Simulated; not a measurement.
Runs of the program on GdSi2Rh2. Symmetry: I4/mmm, No. 139, tetragonal system. The conventional cell has a = 4.054 Å, b = 4.054 Å, c = 10.013 Å, α = 90.00°, β = 90.00°, γ = 90.00°. Gd (site symmetry 4/mmm) is surrounded by 8 Si at 3.12 Å and 8 Rh at 3.22 Å. Rh (site symmetry -4m2) is surrounded by 4 Si at 2.39 Å. Si (site symmetry 4mm) has 4 Rh at 2.39 Å and 1 Si at 2.47 Å as nearest neighbours. The cell is a database's computed one.

| task | level | cell | cutoff (eV) | smearing | points for each segment of the path | gap on the mesh (eV) | pressure (GPa) | moment (μB) | largest force (eV/Å) |
| --- | --- | --- | --- | --- | --- | --- | --- | --- | --- |
| single point | PBE | as given | 420 | gaussian 0.012 eV | - | none | (c) | (a) | 0.16 |
| band structure | r2SCAN | as given | 500 | fermi-dirac 0.05 eV | 14 | none | (b) | 7.24 | 0.07 |
| band structure | BLYP | as given | 420 | fermi-dirac 0.05 eV | 14 | none | 9.3 | 7.09 | 0.31 |
| relaxation of cell and atoms | BLYP | relaxed | 420 | fermi-dirac 0.05 eV | - | none | 0.0 | 7.07 | - |

Alike in all rows: potentials or basis built-in PAW; spin collinear, ferromagnetic start; k mesh 9 × 9 × 9.

Task: Fill in the values left out.

Result: (a) 7.17; (b) -0.3; (c) 2.2.

Caveats: spin-orbit coupling is left out, which moves the levels of the heavy elements; without U or exact exchange the f levels are misplaced, which can shift volumes; the PAW data sets come from PBE, with cores solved anew for the run's functional, which leaves a small shift of forces and pressure (some runs); the magnetic or orbital state may not be the lowest (some runs); the plane-wave basis is chosen anew once the cell has moved, so the energies of steps on either side of that aren't comparable (some runs).

A k mesh can miss the band edges, and the runs leave out spin-orbit coupling on Gd, Rh.

A gap of «none» marks a metal or a gap under the smearing width.

Wall time of the runs with 5 atoms in the input: PBE single point, 27 s; BLYP band structure, 40 s; r2SCAN band structure, 84 s; BLYP cell relaxation, 1.9 min. They ran on 2 threads of Arm Neoverse V2. Launch command: `dft run input.yaml --threads 2 --pin off --max-ram 5632MiB --backend cpu --events-out ev --progress --plain --runs-dir out`. The times give a sense of scale, and aren't a controlled comparison. The hosts were shared, and the program was a development build.
